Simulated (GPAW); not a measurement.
# TiS3 (P2_1/m) in GPAW: reference runs

How does TiS3 come out in PBE? The cell is run as given.

Everything below comes from runs of GPAW 26.7.0. Logs are shortened: lines on timing, memory, paths and dates and some standing lists are left out, and cuts for length are marked. The log counts tension as positive stress, the text compression.

### Step 1. Starting point

The structure is monoclinic, space group P2_1/m (No. 11). The conventional cell has a = 4.948 Å, b = 3.379 Å, c = 8.748 Å, α = 90.00°, β = 97.62°, γ = 90.00°. Ti (site symmetry m) has 8 S at 2.44 to 2.64 Å as nearest neighbours. Around S (site symmetry m) lie 1 S at 2.12 Å. Around S (site symmetry m) lie 4 Ti at 2.44 to 2.64 Å. S (site symmetry m) has 1 S at 2.12 Å as nearest neighbours.

### Step 2. Single point, PBE

run.py

```python
from ase import Atoms
from ase.dft.bandgap import bandgap
from ase.io import write
from ase.units import Bohr, GPa
from gpaw import GPAW, PW
from gpaw.elf import elf_from_dft_calculation

atoms = Atoms(['Ti', 'Ti', 'S', 'S', 'S', 'S', 'S', 'S'],
              cell=[[4.9476, 0.0, 0.0],
                    [0.0, 3.3787, 0.0],
                    [-1.159538379, 0.0, 8.6707107643]],
              scaled_positions=[[0.7128, 0.75, 0.849],
                                [0.2872, 0.25, 0.151],
                                [0.1117, 0.75, 0.327],
                                [0.8883, 0.25, 0.673],
                                [0.2399, 0.75, 0.9486],
                                [0.7601, 0.25, 0.0514],
                                [0.5386, 0.75, 0.3236],
                                [0.4614, 0.25, 0.6764]],
              pbc=True)

calc = GPAW(mode=PW(600),
            xc='PBE',
            kpts={'size': (6, 8, 3), 'gamma': True},
            occupations={'name': 'fermi-dirac', 'width': 0.05},
            nbands=53,
            convergence={'density': 1e-05, 'energy': 1e-05},
            maxiter=150,
            txt='gpaw.txt')
atoms.calc = calc
energy = atoms.get_potential_energy()
forces = atoms.get_forces()
stress = atoms.get_stress()
calc.write('gs.gpw')
write('result.traj', atoms)
print(f'Energy: {energy:.6f} eV')
print('Forces (eV/A):')
print(forces.round(4))
print('Stress (GPa):', (stress / GPa).round(3))
print('Fermi level:', round(calc.get_fermi_level(), 4), 'eV')
print(f'Gap: {bandgap(calc)[0]:.4f} eV, direct: {bandgap(calc, direct=True)[0]:.4f} eV')

# fields on the real-space grid
write('density.cube', atoms, data=calc.get_pseudo_density() * Bohr**3)
write('potential.cube', atoms, data=calc.get_electrostatic_potential())
write('elf.cube', atoms, data=elf_from_dft_calculation(calc).data)
```

Potentials or basis: GPAW PAW data sets (gpaw-data 1.2.1), pw.

Started as:

```bash
> OMP_NUM_THREADS=1 python run.py
```

gpaw.txt:

```text
__  _  _
 | _ |_)|_||  |
 |__||  | ||/\| - 26.7.0

Input parameters:
  mode=PW(ecut=600.0),
  convergence={'density': 1e-05, 'energy': 1e-05},
  kpts=MonkhorstPack(size=(6, 8, 3), gamma=True),
  maxiter=150,
  nbands=53,
  occupations=Occupations(name='fermi-dirac', width=0.05),
  xc=XC(name='PBE')

Diagonalizing LCAO Hamiltonian
Converting LCAO to pw mode

        S
              Ti

           S    S

        S    S

          Ti
                S

Atoms  # Å, Bohr magnetons
|   | symbol |        x |        y |        z |    initial magnetic moments |
|---|--------|----------|----------|----------|-----------------------------|
| 0 |     Ti | 2.542201 | 2.534025 | 7.361433 | ( 0.0000,  0.0000,  0.0000) |
| 1 |     Ti | 1.245860 | 0.844675 | 1.309277 | ( 0.0000,  0.0000,  0.0000) |
| 2 |      S | 0.173478 | 2.534025 | 2.835322 | ( 0.0000,  0.0000,  0.0000) |
| 3 |      S | 3.614584 | 0.844675 | 5.835388 | ( 0.0000,  0.0000,  0.0000) |
| 4 |      S | 0.086991 | 2.534025 | 8.225036 | ( 0.0000,  0.0000,  0.0000) |
| 5 |      S | 3.701070 | 0.844675 | 0.445675 | ( 0.0000,  0.0000,  0.0000) |
| 6 |      S | 2.289551 | 2.534025 | 2.805842 | ( 0.0000,  0.0000,  0.0000) |
| 7 |      S | 1.498511 | 0.844675 | 5.864869 | ( 0.0000,  0.0000,  0.0000) |

Unit cell  # Å
| periodic |         x |        y |        z |  lengths |    angles |
|----------|-----------|----------|----------|----------|-----------|
|      yes |  4.947600 | 0.000000 | 0.000000 | 4.947600 | 90.000000 |
|      yes |  0.000000 | 3.378700 | 0.000000 | 3.378700 | 97.617000 |
|      yes | -1.159538 | 0.000000 | 8.670711 | 8.747900 | 90.000000 |

Number of symmetries: 2
Symmetry operations  # r_c * U_cc + t_c -> r_c
|   | kind |            matrix            |
|---|------|------------------------------|
| 0 |  E   |  1, 0, 0,  0, 1, 0,  0, 0, 1 |
| 1 |  i   | -1, 0, 0,  0,-1, 0,  0, 0,-1 |

BZ-sampling:
  Number of BZ points: 144
  Number of IBZ points: 74

  Monkhorst-Pack size: [6, 8, 3]
  Monkhorst-Pack shift: [0.08333333333333333, 0.0625, 0.0]

K-points  # in reciprocal-cell coordinates
|     |                                coordinates |     weight |
|-----|--------------------------------------------|------------|
|   0 | (  0.00000000,   0.00000000,   0.00000000) | 0.00694444 |
|   1 | (  0.00000000,   0.00000000,   0.33333333) | 0.01388889 |
|   2 | (  0.00000000,   0.12500000,  -0.33333333) | 0.01388889 |
|   3 | (  0.00000000,   0.12500000,   0.00000000) | 0.01388889 |
|   4 | (  0.00000000,   0.12500000,   0.33333333) | 0.01388889 |
|   5 | (  0.00000000,   0.25000000,  -0.33333333) | 0.01388889 |
|   6 | (  0.00000000,   0.25000000,   0.00000000) | 0.01388889 |
|   7 | (  0.00000000,   0.25000000,   0.33333333) | 0.01388889 |
|   8 | (  0.00000000,   0.37500000,  -0.33333333) | 0.01388889 |
|   9 | (  0.00000000,   0.37500000,   0.00000000) | 0.01388889 |
| ... |                                            |            |
|  73 | (  0.50000000,   0.50000000,   0.33333333) | 0.01388889 |

Plane wave coefficients: 4864
Cutoff: 600.0 eV

Spin-components: 1 (collinear spins)
Bands:           53
Projectors:      42
Spin-degeneracy: 2
Datatype:        complex128

Parallelization:
  kpt:    1
  domain: 1
  band:   1

Density:
  Valence electrons: 60.0
  Components: 1
  Grid points: [28 20 50]
  Charge: 0.0  # |e|

Potential:
  Grid points: [28 20 50]

species:
  Ti:
    name:    Titanium
    Z:       22.0
    valence: 12
    core:    10
    charge:  0.0  # [|e|]
    compensation charges:
      type: gauss
      rc: 0.38  # [Å]
      lmax: 2
    cutoffs:
      filter: 2.23  # [Å]
      core: 1.02  # [Å]
    projectors
    | kind |    occ | energy [eV] | rcut [Å] |
    |------|--------|-------------|----------|
    |   3s |  2.000 |     -62.623 |    1.270 |
    |   4s |  2.000 |      -4.466 |    1.270 |
    |   3p |  6.000 |     -38.862 |    1.058 |
    |   4p |  0.000 |      -1.466 |    1.058 |
    |   3d |  2.000 |      -4.258 |    1.058 |
    |    d |        |      22.953 |    1.058 |

    Using partial waves for Ti as LCAO basis

  S:
    name:    Sulfur
    Z:       16.0
    valence: 6
    core:    10
    charge:  0.0  # [|e|]
    compensation charges:
      type: gauss
      rc: 0.24  # [Å]
      lmax: 2
    cutoffs:
      filter: 1.77  # [Å]
      core: 1.66  # [Å]
    projectors
    | kind |    occ | energy [eV] | rcut [Å] |
    |------|--------|-------------|----------|
    |   3s |  2.000 |     -17.254 |    0.974 |
    |   3p |  4.000 |      -7.008 |    0.979 |
    |    s |        |       9.957 |    0.974 |
    |    p |        |      20.203 |    0.979 |
    |    d |        |       0.000 |    0.900 |

    Using partial waves for S as LCAO basis

Reference energy: -111593.747949  # eV

eigensolver:
  PPCG
  Converge bands: occupied
  niter=2

density mixing:
  MSR1-Mixer
  Pratt-step length: 0.05
  Maximum mixing coefficient: 0.75
  Old densities: 10
  SVD Regularization: 0.005
  Good broyden scale: 1.0
  Trust region scale: 1.0
  Backstep threshold: 4.0
  History deletion threshold: 6.0
  Fourier metric: weight=20.0, sigma=0.015

occupation numbers:
  Fermi-Dirac:
    width: 0.0500  # eV

poisson solver:
  ecut: 4800.0  # eV

xc functional:
  name: PBE with 2 nearest neighbor stencil

convergence criteria:
[... 6 lines left out ...]
|iter     | |      energy | eigst |  dens |
|---------|-|-------------|-------|-------|
|iter:   1| |  -46.476247 | +0.42 |       |
|iter:   2| |  -46.490015 | -1.06 | -1.10 |
|iter:   3| |  -46.426560 | -0.88 | -1.16 |
|iter:   4| |  -45.577732 | -1.77 | -1.25 |
|iter:   5| |  -45.533036 | -2.82 | -1.56 |
|iter:   6| |  -45.526715 | -2.72 | -1.79 |
|iter:   7| |  -45.526773 | -4.00 | -2.56 |
|iter:   8| |  -45.526817c| -4.60 | -2.94 |
|iter:   9| |  -45.526801c| -5.47 | -3.39 |
|iter:  10| |  -45.526791c| -6.16 | -3.85 |
|iter:  11| |  -45.526792c| -7.74c| -4.35 |
|iter:  12| |  -45.526792c| -8.08c| -4.97 |
|iter:  13| |  -45.526792c| -8.46c| -5.44c|

Converged in 13 steps
Energy contributions relative to reference atoms: (reference = -111593.747949)

Energy contributions:
  Kinetic:          48.035436
  Coulomb:         -50.404866
  Zero:              0.713089
  External:          0.000000
  Xc:              -43.869926
  Entropy:          -0.001051
  Spinorbit:         0.000000
  ----------------------------
  Free energy:     -45.527318
  Extrapolated:    -45.526792

dipole moment: (0.000002, 0.000002, 0.000005)  # |e|*Ang

Fermi level: 6.616
Eigenvalues  # (at kpt = [0.000, 0.000, 0.000])
| band index |      eig [eV] | occ [0-2] |
|------------|---------------|-----------|
|          0 |       -50.681 |     2.000 |
|        ... |               |           |
|         22 |         4.228 |     2.000 |
|         23 |         5.137 |     2.000 |
|         24 |         5.499 |     2.000 |
|         25 |         5.630 |     2.000 |
|         26 |         5.917 |     2.000 |
|         27 |         6.063 |     2.000 |
[... 8 lines left out ...]
|         36 |         9.284 |     0.000 |
|         37 |         9.372 |     0.000 |
|        ... |               |           |
|         52 |        16.920 |     0.000 |

Gap: 0.303 eV
Transition (v -> c):
  (s=0, k=0, n=29, [0.00, 0.00, 0.00]) -> (s=0, k=1, n=30, [0.00, 0.00, 0.33])
Direct/indirect transitions are different
Direct gap: 0.319 eV
Transition at: (s=0, k=1, n=29, [0.00, 0.00, 0.33])

Forces  # eV/Ang
|        x |        y |        z |
|----------|----------|----------|
|  0.20747 |  0.00000 | -0.58444 |  # Ti   0
| -0.20747 | -0.00000 |  0.58444 |  # Ti   1
|  0.99827 | -0.00000 | -0.16610 |  # S    2
| -0.99827 |  0.00000 |  0.16610 |  # S    3
| -0.11563 | -0.00000 | -0.09543 |  # S    4
|  0.11563 |  0.00000 |  0.09543 |  # S    5
| -0.85318 |  0.00000 | -0.04619 |  # S    6
|  0.85318 | -0.00000 |  0.04619 |  # S    7

Stress tensor  # eV/Ang^3
|         x |         y |         z |
|-----------|-----------|-----------|
|  0.009020 | -0.000000 | -0.003098 |
| -0.000000 | -0.017147 |  0.000000 |
| -0.003098 |  0.000000 | -0.018613 |

# Writing to gs.gpw (mode='')
```

It took 6 min on 1 thread of Arm Neoverse V2, shared host; peak memory 0.58 GiB.

Results:

| Property | Result |
| --- | --- |
| Free energy | -45.5273 eV |
| Pressure | 1.4 GPa |
| Largest force | 1.012 eV/Å |
| Band gap on the k mesh | 0.30 eV, indirect (least direct gap 0.32 eV) |

Forces on the atoms (eV/Å):
```
Ti   0.207  0.000 -0.584
Ti  -0.207  0.000  0.584
S    0.998  0.000 -0.166
S   -0.998  0.000  0.166
S   -0.116  0.000 -0.095
S    0.116  0.000  0.095
S   -0.853  0.000 -0.046
S    0.853  0.000  0.046
```

Caveat: an odd mesh through Γ misses points on the zone boundary, where band edges often lie; this functional lacks dispersion, which binds the layers, so the pressure and a relaxed spacing across them are unreliable; forces of over 1 eV/Å show positions far from the minimum, so gaps and moduli don't describe the material at rest. A hybrid or GW would open this gap; PBE tends to underestimate it.
